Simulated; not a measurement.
input.yaml:

```yaml
crystal:
  lattice:
    - [-2.1508016726, 2.1508016726, 4.9612799998]
    - [2.1508016726, -2.1508016726, 4.9612799998]
    - [2.1508016726, 2.1508016726, -4.9612799998]
  atoms:
    - { symbol: La, position: [0.9999436177, 0.9999436177, 0.0] }
    - { symbol: Rh, position: [0.6544844823, 0.6544844823, 0.0] }
    - { symbol: Si, position: [0.4113630735, 0.4113630735, 0.0] }
    - { symbol: Si, position: [0.2621039082, 0.7621039082, 0.5] }
    - { symbol: Si, position: [0.7621039082, 0.2621039082, 0.5] }
basis:
  ecutwfc: 500
  ecutrho_ratio: 4
kpoints:
  mp_grid: { grid: [10, 10, 10] }
hamiltonian:
  xc: r2scan
scf:
  occupations: { method: gaussian, width: 0.05 }
output:
  forces: true
  stress: true
  eigenvalues: true
relax:
  f_tol: 0.01
  max_steps: 40
  cell: { stress_tol: 0.1, fix: [volume] }
```

Launched as:
```sh
dft run input.yaml --threads 4 --pin off --max-ram 7168MiB --backend cpu --events-out ev --progress --plain --runs-dir out
```

The chain of runs began from a structure of the Materials Project database, expanded in volume; all values here are this work's own. Such entries can be computed or ordered models and not known phases.

**Question.** What will the run give?

**Answer.** Energy lowered by 0.2 meV/atom, pressure -2.3 GPa, gap on the mesh zero (metallic) (r²SCAN, scalar-relativistic).

What the program printed, in part:

```
Pseudopotentials: kind: paw
Pseudopotential: La, paw, valence charge 11, recommended cutoff 500 eV (meta_gga), La.paw
Pseudopotential: Rh, paw, valence charge 17, recommended cutoff 500 eV (meta_gga), Rh.paw
Pseudopotential: Si, paw, valence charge 4, recommended cutoff 500 eV (meta_gga), Si.paw
Crystal: 5 atoms, lattice volume = 91.802 Å³
Basis set: ecut = 500 eV, 2339 PW (Γ), exchange–correlation on 180×180×180 points (64 copies of the dense FFT grid, shifted against one another)
Bands: 25, of which v1, the nominal top of the filled ones, is band 20 counted from 1 (19 counted from 0)
Symmetry: 8 space group operations
Space group: I4mm (ITA 107), of the structure as read, at distance tolerance 4.5e-5 Å
k-points: 102 of 1000 (time reversal used)
Initial density: superposition of atomic densities (neutral atoms: chi_scale 0, normalization atom), corrected by the library's trained network
Initial wavefunctions: pseudopotential atomic-orbital guess
Functional: x = r2scan, c = r2scan; τ floored in thin density (d = 2e-4 eV/Å³)
```

SCF trace (energy estimate counted from the last row; the run made several SCF loops, for ionic steps, more bands or searches for a lower state, numbered loop.iteration):
```
iteration   ΔE (eV)  density residual (eV)
      1.1     0.071                1.49e-1
      1.2  -2.1e-03                3.12e-2
      1.3  -4.7e-05                1.24e-2
      1.4   9.5e-04                4.81e-4
      1.5   8.4e-04                1.07e-4
      1.6   8.3e-04                4.50e-6
      1.7   8.9e-04                6.98e-7
      1.8   8.9e-04                7.03e-8
      2.1   4.4e-03                1.09e-3
      2.2   4.0e-05                2.83e-4
      2.3   1.3e-04                1.14e-4
      2.4   1.4e-04                1.48e-5
      2.5   1.4e-04                1.89e-6
        …         …                      …
      5.1  -6.5e-05                3.19e-9
      5.2     0.000                1.68e-9
      5.3     0.000               4.12e-10
      5.4     0.000               9.08e-11
```

```
SCF converged after 4 iterations
Free energy (F): -14601.457538 eV
E sigma→0 (E₀):  -14601.456264 eV
Entropy (-TS):   -0.002549 eV (-0.510 meV/atom)
Fermi energy:    12.705465 eV
--- Forces (eV/Å), atoms counted from 1 ---
  atom   1  La     0.00000000     0.00000000    -0.00079666
  atom   2  Rh     0.00000000     0.00000000    -0.00055016
  atom   3  Si     0.00000000     0.00000000     0.00045574
  atom   4  Si     0.00000000     0.00000000     0.00044336
  atom   5  Si     0.00000000     0.00000000     0.00044336
--- Stress (GPa, compression-positive) ---
       -2.301768       0.000000       0.000000
        0.000000      -2.301768       0.000000
        0.000000       0.000000      -2.298973
  P = ⅓ Tr σ = -2.3008 GPa (-23.008 kbar)
--- Relaxed structure (4 steps of the walk, 4 accepted, 1 SCFs on fresh bases) ---
  F+E_penalty+E_count = -14601.45753830 eV   max|allowed force component| = 7.958e-4 eV/Å   (the final SCF, on the basis selected at the relaxed cell)
  cell:  # Å, volume = 91.8025 Å³
    - [-2.15152, 2.15152, 4.95798]
    - [2.15152, -2.15152, 4.95798]
    - [2.15152, 2.15152, -4.95798]
  atoms:
    - { symbol: La, position: [0.99926, 0.99926, 0.00000] }
    - { symbol: Rh, position: [0.65520, 0.65520, 0.00000] }
    - { symbol: Si, position: [0.41214, 0.41214, 0.00000] }
    - { symbol: Si, position: [0.26170, 0.76170, 0.5] }
    - { symbol: Si, position: [0.76170, 0.26170, 0.5] }
```

It ran for 77 s on 4 threads of Arm Neoverse V2 (shared host), peak memory 0.88 GiB.

Absolute energies hang on the potentials; compare differences alone.

Spin–orbit coupling, which matters for such heavy elements, is left out.
